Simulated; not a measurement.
Runs of the program on ScAs. Symmetry: Fm-3m, No. 225, cubic system. Conventional cell: a = 5.464 Å, b = 5.464 Å, c = 5.464 Å, α = 90.00°, β = 90.00°, γ = 90.00°. As (site symmetry m-3m) is surrounded by 6 Sc at 2.73 Å. Sc (site symmetry m-3m) is surrounded by 6 As at 2.73 Å.

| task | level | spin | cell | k mesh | smearing | points for each segment of the path | mesh quality | gap on the mesh (eV) | pressure (GPa) | relaxed volume (Å³/atom) |
| --- | --- | --- | --- | --- | --- | --- | --- | --- | --- | --- |
| band structure | PBE | SOC, no magnetisation | as given | 6 × 6 × 6 | fermi-dirac 0.05 eV | 14 | not flagged | none | 1.0 | - |
| relaxation of cell and atoms | PBEsol | off | relaxed | 8 × 8 × 8 | fermi-dirac 0.05 eV | - | not flagged | none | 0.0 | 19.81 |
| relaxation of cell and atoms | HSE06 | off | relaxed | 4 × 4 × 4 | fermi-dirac 0.05 eV | - | coarse | none | 0.0 | 20.42 |
| band structure | LDA | off | as given | 8 × 8 × 8 | fermi-dirac 0.05 eV | 14 | not flagged | none | -5.3 | - |
| relaxation of cell and atoms | PBE | off | relaxed | 8 × 8 × 8 | fermi-dirac 0.05 eV | - | not flagged | - | 0.0 | (a) |
| single point | PBE | off | as given | 8 × 8 × 8 | gaussian 0.011 eV | - | not flagged | none | 1.0 | - |
| band structure | LDA | SOC, no magnetisation | as given | 6 × 6 × 6 | fermi-dirac 0.05 eV | 14 | not flagged | none | -5.3 | - |
| relaxation of cell and atoms | LDA | off | relaxed | 8 × 8 × 8 | fermi-dirac 0.05 eV | - | not flagged | - | 0.0 | 19.20 |

Alike in all rows: potentials or basis built-in PAW; cutoff (eV) 420.

Fill in the values left out.

(a) 20.62.

Caveats: some runs use coarse meshes; the PAW data sets come from PBE, with cores solved anew for the run's functional, which leaves a small shift of forces and pressure (some runs); the plane-wave basis is chosen anew once the cell has moved, so the energies of steps on either side of that aren't comparable (some runs).

A k mesh can miss the band edges, and rows without SOC leave out spin-orbit coupling on As.

A gap of «none» marks a metal or a gap under the smearing width.

Run times: 8 timed runs behind this (inputs of 2 atoms) took 0.4 to 18 s of wall time each (median 1.7 s), on 2 threads of Intel Xeon 6975P-C (Granite Rapids). Of these: PBE single point, 0.4 s; LDA band structure, 1.2 s; LDA cell relaxation, 1.6 s; PBEsol cell relaxation, 1.8 s; LDA band structure with spin-orbit coupling, 4.5 s; HSE06 cell relaxation, 18 s. Launch command: `dft run input.yaml --threads 2 --pin off --max-ram 5632MiB --backend cpu --events-out ev --progress --plain --runs-dir out`. The times give a sense of scale, and aren't a controlled comparison. The hosts were shared with other jobs. The program was a development build.
